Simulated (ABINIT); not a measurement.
# AlPt: single point with PW91

The system is AlPt.

```
Pt Al
1.0
     3.09155    0.00000    0.00000
     0.00000    3.09155    0.00000
     0.00000    0.00000    3.09155
Pt Al
1 1
Cartesian
  1.5458 1.5458 1.5458
  0.0000 0.0000 0.0000
```

Measurements of this composition are mostly on another form, of space group No. 198.

```yaml
Program: ABINIT 10.8.3 (patched build)
Task: single point
Functional: PW91
Potentials_or_basis: JTH PAW PBE v2.0
Cutoff: 517 eV
k_mesh: 9 × 9 × 9
Occupations: fermi-dirac, width 0.05 eV
Spin: no spin polarisation
```

```yaml
Pressure: -0.3 GPa
Band_gap_on_the_k_mesh: none (metal or under the smearing width)
Valence_electrons_inside_the_program's_atomic_spheres: Pt 8.71; Al 0.72
```

Levels at points of the mesh, in eV from the Fermi level:
```csv
k point,band 2,band 3,band 4,band 5,band 6,band 7,band 8,band 9,band 10,band 11
"(0.00, 0.00, 0.00)",-5.52,-5.52,-2.59,-2.59,-2.59,3.95,3.95,3.95,9.17,9.21
```

Wall time 13 s on 1 thread of Intel(R) Xeon(R) 6975P-C (Granite Rapids), with other jobs on the host, peak memory 0.11 GiB.

Caveat: the PAW data sets were made with another functional, which shifts forces and pressure a little. Spin-orbit coupling is left out, which matters for the levels of Pt.
